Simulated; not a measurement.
## ScCl: vacancy hop by nudged elastic band

input.yaml:

```yaml
crystal:
  lattice:
    - [7.04027423, -5.8e-07, -1.3e-07]
    - [-3.52013662, 6.09705662, -5.0e-08]
    - [-1.76006831, 1.01617637, 9.02416501]
  atoms:
    - { symbol: Cl, position: [0.19462217, 0.30008611, 0.17343472] }
    - { symbol: Cl, position: [0.30563287, 0.1940926, 0.82600394] }
    - { symbol: Sc, position: [0.10566437, 0.3951127, 0.64213421] }
    - { symbol: Sc, position: [0.394683, 0.1101986, 0.36212257] }
    - { symbol: Cl, position: [0.19620538, 0.80110295, 0.17705963] }
    - { symbol: Cl, position: [0.30509162, 0.69830865, 0.82815042] }
    - { symbol: Sc, position: [0.10686188, 0.88399229, 0.64303277] }
    - { symbol: Sc, position: [0.39157916, 0.60716404, 0.35854187] }
    - { symbol: Cl, position: [0.69428137, 0.29800777, 0.17355139] }
    - { symbol: Sc, position: [0.60235099, 0.39389538, 0.63899801] }
    - { symbol: Sc, position: [0.8937959, 0.11246573, 0.3598627] }
    - { symbol: Cl, position: [0.69508007, 0.80690573, 0.16974241] }
    - { symbol: Cl, position: [0.8036583, 0.69707675, 0.82215952] }
    - { symbol: Sc, position: [0.60621115, 0.89147357, 0.63572015] }
    - { symbol: Sc, position: [0.88592323, 0.60356795, 0.35421183] }
kpoints:
  mp_grid: { grid: [2, 2, 2] }
magnetization:
  spin_polarized: false
scf:
  occupations: { method: cold, width: 0.15 }
hamiltonian:
  pseudopotentials: { kind: paw }
  xc: pbe
basis:
  ecutwfc: 420
neb:
  images: 3
  relax_end_points: true
  climbing: true
  f_tol: 0.05
  max_iterations: 40
  order_check: false
  final_atoms:
    - { symbol: Cl, position: [-0.19809845, 0.19299107, -0.17493856] }
    - { symbol: Cl, position: [0.30563287, 0.1940926, 0.82600394] }
    - { symbol: Sc, position: [0.10566437, 0.3951127, 0.64213421] }
    - { symbol: Sc, position: [0.394683, 0.1101986, 0.36212257] }
    - { symbol: Cl, position: [0.19620538, 0.80110295, 0.17705963] }
    - { symbol: Cl, position: [0.30509162, 0.69830865, 0.82815042] }
    - { symbol: Sc, position: [0.10686188, 0.88399229, 0.64303277] }
    - { symbol: Sc, position: [0.39157916, 0.60716404, 0.35854187] }
    - { symbol: Cl, position: [0.69428137, 0.29800777, 0.17355139] }
    - { symbol: Sc, position: [0.60235099, 0.39389538, 0.63899801] }
    - { symbol: Sc, position: [0.8937959, 0.11246573, 0.3598627] }
    - { symbol: Cl, position: [0.69508007, 0.80690573, 0.16974241] }
    - { symbol: Cl, position: [0.8036583, 0.69707675, 0.82215952] }
    - { symbol: Sc, position: [0.60621115, 0.89147357, 0.63572015] }
    - { symbol: Sc, position: [0.88592323, 0.60356795, 0.35421183] }
```

The command:

```bash
dft run input.yaml --threads 4 --pin off --max-ram 8192MiB --backend cpu --events-out ev --progress --plain --runs-dir out
```

Origin of the cell: a database entry, scaled a little.

The cell is 2×2×1 cells of ScCl with one Cl taken out; atom 1 (Cl) hops into the empty site, 3.75 Å away before the end points are relaxed. All atoms were shaken by about 0.02 Å first.

Output (shortened):

```
Warning: neb: disabling space-group detection — the band's intermediate images generally break the endpoint symmetry, so no spatial operation reduces the k-mesh or symmetrises the density, ex […]
Pseudopotentials: kind: paw
Pseudopotential: Cl, paw, valence charge 7, recommended cutoff 420 eV (normal), Cl.paw
Pseudopotential: Sc, paw, valence charge 11, recommended cutoff 420 eV (normal), Sc.paw
Functional definition: PBE
  exchange = pbe_x(kappa = kappa, mu = beta*pi^2/3)
  correlation = pbe_c(beta = beta)
parallel-image band execution: 3 concurrent image workers
NEB image 0
Crystal: 15 atoms, lattice volume = 387.362 Å³
Basis set: ecut = 420 eV, 7581 PW (Γ), exchange–correlation on 96×96×128 points (8 copies of the dense FFT grid, shifted against one another)
Bands: 84, of which v1, the nominal top of the filled ones, is band 69 counted from 1 (68 counted from 0)
[… 6 lines left out …]
Initial density: superposition of atomic densities (neutral atoms: chi_scale 0, normalization atom), corrected by the library's trained network
Functional: x = pbe(κ = 0.804, μ = 0.219515), c = pbe(β = 0.066725)
SCF iter   1: F=—  HF=-24661.936352 eV  Δρ=3.86e-3  dr2=2.25e-1
SCF iter   2: F=—  HF=-24661.932733 eV  S|Δr|=    0.00e0  Δρ=1.97e-3  dr2=2.43e-2  defer=1
SCF iter   3: F=—  HF=-24661.932007 eV  S|Δr|=    0.00e0  Δρ=1.41e-3  dr2=3.00e-2  defer=1
[… 8 lines left out …]
SCF iter  12: F=—  HF=-24661.930053 eV  S|Δr|=    0.00e0  Δρ=6.04e-6  dr2=4.06e-7  defer=1
SCF iter  13: F=—  HF=-24661.930053 eV  S|Δr|=    0.00e0  Δρ=3.51e-6  dr2=1.39e-7  defer=1
SCF iter  14: F=-24661.930053 eV  HF=-24661.930053 eV  S|Δr|=    0.00e0  Δρ=1.94e-6  dr2=4.50e-8
NEB iter   1: max|band force component| = 9.028e-1 eV/Å  barrier→ = 2.1182 eV  barrier← = 2.1182 eV  Δτ_max = 0.2000 Å  (73 SCF iters)
NEB iter   2: max|band force component| = 7.182e-1 eV/Å  barrier→ = 1.9327 eV  barrier← = 1.9328 eV  Δτ_max = 0.1081 Å  (42 SCF iters)
NEB iter   3: max|band force component| = 5.149e-1 eV/Å  barrier→ = 1.8245 eV  barrier← = 1.8245 eV  Δτ_max = 0.1801 Å  (42 SCF iters)
NEB iter   4: max|band force component| = 3.543e-1 eV/Å  barrier→ = 1.6993 eV  barrier← = 1.6994 eV  CI = image 2  Δτ_max = 0.2000 Å  (38 SCF iters)
NEB iter   5: max|band force component| = 1.008e0 eV/Å  barrier→ = 1.5600 eV  barrier← = 1.5601 eV  CI = image 2  Δτ_max = 0.0980 Å  (36 SCF iters)
NEB iter   6: max|band force component| = 1.887e-1 eV/Å  barrier→ = 1.5013 eV  barrier← = 1.5014 eV  CI = image 2  Δτ_max = 0.0814 Å  (30 SCF iters)
NEB iter   7: max|band force component| = 3.172e-1 eV/Å  barrier→ = 1.4759 eV  barrier← = 1.4760 eV  CI = image 2  Δτ_max = 0.0407 Å  (31 SCF iters)
NEB iter   8: max|band force component| = 1.132e-1 eV/Å  barrier→ = 1.4705 eV  barrier← = 1.4705 eV  CI = image 2  Δτ_max = 0.0814 Å  (27 SCF iters)
NEB iter   9: max|band force component| = 1.240e-1 eV/Å  barrier→ = 1.4684 eV  barrier← = 1.4685 eV  CI = image 2  Δτ_max = 0.0226 Å  (28 SCF iters)
NEB iter  10: max|band force component| = 5.538e-2 eV/Å  barrier→ = 1.4669 eV  barrier← = 1.4669 eV  CI = image 2  Δτ_max = 0.0220 Å  (24 SCF iters)
NEB iter  11: max|band force component| = 1.967e-2 eV/Å  barrier→ = 1.4667 eV  barrier← = 1.4667 eV  CI = image 2  Δτ_max = 0.0000 Å  (23 SCF iters)
--- NEB band (5 images, 11 band iterations, 394 SCF iterations, 239 more in tests of the images' electronic states and relaxations of end points) ---
  forward barrier  = 1.466672 eV
  backward barrier = 1.466745 eV
  lagrangian_above_aufbau_ev (what the smearing adds, to first order; not taken off the barriers): saddle image +0.007602 eV, end points -0.012796 and -0.022512 eV
  climbing image's point = of an order that was not read
  energies are F+E_penalty+E_count in eV, relative to image 0
  image     s (Å)  Δ vs image 0  max|band force component| (eV/Å)
      0    0.0000      0.000000                                 —
      1    1.3059      0.503051                          1.967e-2
  *   2    2.6120      1.466672                          1.519e-2
      3    3.8893      0.488001                          9.695e-3
      4    5.1666     -0.000073                                 —
```

The converged band:

```csv
image,path over all atoms (Å),ΔF (eV),Cl x,y,z (Å)
0,0.00,0.000,-0.02,2.03,1.61
1,1.31,0.503,-0.30,1.66,1.07
2,2.61,1.467,-0.90,1.51,-0.02
3,3.89,0.488,-1.48,1.37,-1.10
4,5.17,0.000,-1.73,1.01,-1.62
```

Relaxed start, forces in eV/Å:

```xyz
15
Lattice="7.040 0.000 0.000 -3.520 6.097 0.000 -1.760 1.016 9.024" Properties=species:S:1:pos:R:3:forces:R:3 pbc="T T T" image=0
Cl   -0.022    2.027    1.612    0.000   -0.001    0.000
Cl    0.017    2.033    7.417    0.002    0.004    0.003
Sc   -1.646    3.066    5.732   -0.001   -0.001   -0.002
Sc    1.721    1.034    3.248   -0.006    0.001    0.001
Cl   -1.752    5.098    1.613   -0.001    0.000    0.003
Cl   -1.772    5.045    7.402    0.007   -0.002   -0.002
Sc   -3.532    6.132    5.766   -0.004    0.002   -0.002
Sc    0.001    4.045    3.285    0.002   -0.003    0.002
Cl    3.522    2.013    1.634   -0.001    0.000   -0.003
Sc    1.654    3.076    5.702   -0.001    0.001   -0.004
Sc    5.298    1.024    3.287    0.005   -0.001    0.005
Cl    1.734    5.112    1.605    0.002   -0.001    0.000
Cl    1.782    5.032    7.406   -0.006   -0.001   -0.003
Sc    0.011    5.979    5.785    0.004    0.001    0.001
Sc    3.501    4.082    3.163   -0.003    0.001    0.001
```

Highest image (2), forces in eV/Å:

```xyz
15
Lattice="7.040 0.000 0.000 -3.520 6.097 0.000 -1.760 1.016 9.024" Properties=species:S:1:pos:R:3:forces:R:3 pbc="T T T" image=2
Cl   -0.905    1.511   -0.019    0.007    0.006   -0.013
Cl    0.144    2.098    7.375    0.002    0.002   -0.002
Sc   -1.788    3.323    6.219   -0.006    0.004    0.017
Sc    1.756    0.737    3.094   -0.006   -0.004   -0.001
Cl   -1.780    4.727    1.689    0.004    0.001    0.002
Cl   -1.652    5.521    7.365    0.003    0.000   -0.006
Sc   -3.492    6.215    5.559    0.007   -0.007    0.001
Sc   -0.043    4.006    3.463    0.011    0.002   -0.004
Cl    3.361    1.961    1.643    0.004   -0.003   -0.004
Sc    1.765    3.315    5.931   -0.001    0.006   -0.005
Sc    5.307    0.739    2.778   -0.001   -0.011    0.006
Cl    1.647    4.630    1.650    0.000    0.001    0.002
Cl    1.779    5.424    7.327   -0.004   -0.001   -0.001
Sc    0.042    6.148    5.555   -0.009   -0.004    0.006
Sc    3.488    3.939    3.454   -0.012    0.009    0.003
```

Relaxed end, forces in eV/Å:

```xyz
15
Lattice="7.040 0.000 0.000 -3.520 6.097 0.000 -1.760 1.016 9.024" Properties=species:S:1:pos:R:3:forces:R:3 pbc="T T T" image=4
Cl   -1.727    1.011   -1.620    0.000    0.002    0.000
Cl   -0.012    2.036    7.379   -0.001    0.000   -0.004
Sc   -1.775    3.044    5.711    0.002   -0.001    0.001
Sc    1.848    0.965    3.322    0.003   -0.001   -0.001
Cl   -1.787    5.120    1.602    0.000   -0.001    0.005
Cl   -1.741    5.040    7.406   -0.001    0.000    0.000
Sc   -3.491    6.070    5.824    0.002    0.000    0.004
Sc   -0.036    4.173    3.243    0.000    0.006   -0.005
Cl    3.474    2.024    1.598    0.001    0.000    0.005
Sc    1.795    3.022    5.803    0.001   -0.001    0.003
Sc    5.159    0.988    3.257   -0.006   -0.002   -0.004
Cl    1.749    5.089    1.611    0.000    0.000    0.006
Cl    1.758    5.069    7.400    0.000    0.000   -0.001
Sc   -0.014    6.102    5.730    0.001   -0.001   -0.005
Sc    3.541    4.036    3.246   -0.001    0.000   -0.004
```

Barrier of this path: 1.47 eV forwards, 1.47 eV backwards, after 11 band iterations.

Caveats: no moments, though an odd count or open d shells may carry them; the k mesh is coarse if the cell is a metal; a small cell with a neutral vacancy and no spin, whose shape can make like sites unlike; the cell is held at a rescaled volume, and strain moves barriers; the hop was drawn among near neighbours and need not be the easiest path; few images and a loose tolerance, and neither the top nor the ends were tested for their order.

Time: 5.4 min on 4 threads of Arm Neoverse V1, on a shared host, peak memory 1.7 GiB, from the program's own first density.
